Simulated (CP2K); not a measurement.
Al2O3:

```
Al O
1.0
     5.06801    0.00000    0.00000
     2.59411    4.68290    0.00000
    -1.77913   -1.27361    4.43533
Al O
4 6
Cartesian
  -0.0720 0.5786 2.7236
  5.8854 3.0607 1.5663
  1.3221 0.1641 0.4010
  4.4686 2.7630 3.9642
  1.3099 1.3526 1.5274
  7.1303 4.1677 1.0009
  5.1562 3.6218 0.8063
  4.4246 2.1499 2.9521
  3.7354 -0.6399 3.4315
  1.1226 -0.1721 3.8033
```

The cell comes from a database or a generator and needn't be the stable form of this composition.

The cell isn't the ideal one: all atoms moved at random.

Base run:

- Program: CP2K 2026.2
- Functional: vdW-DF2
- Potentials or basis: POTENTIAL_UZH Al GTH-PBE-q3, O GTH-PBE-q6; DZVP-MOLOPT-PBE-GTH basis
- Density cutoff: 11565 eV
- k mesh: 5 × 5 × 5
- Occupations: fermi-dirac, width 0.05 eV
- Spin: no spin polarisation

Its results: band gap on the k mesh 3.45 eV, direct; pressure 80.7 GPa; largest force 54.961 eV/Å.

**Question.** After a change of settings the same cell gave: band gap on the k mesh 3.34 eV, direct; pressure 79.8 GPa; largest force 55.479 eV/Å. Which change was it?
A. functional from vdW-DF2 to RPBE
B. functional from vdW-DF2 to TPSS
C. functional from vdW-DF2 to PBE
D. functional from vdW-DF2 to LDA

**Answer.** C.

Caveats: the cell as given lies far from equilibrium; the basis of atomic orbitals isn't converged, which shifts pressures, moduli and gaps; the potentials were made for another functional, which shifts forces and pressure (some runs); an odd mesh through Γ misses points on the zone boundary, where band edges often lie (some runs); forces of over 1 eV/Å show positions far from the minimum, so gaps and moduli don't describe the material at rest (some runs).

Cost: 7 timed runs behind this (inputs of 10 atoms) took 2.4 to 6 min of wall time each (median 2.5 min), on one thread of Arm Neoverse V1. Launch command: `OMP_NUM_THREADS=1 cp2k.psmp -i al2o3_charges.inp -o al2o3_charges.out`. The hosts were shared with other jobs, which can slow a run.
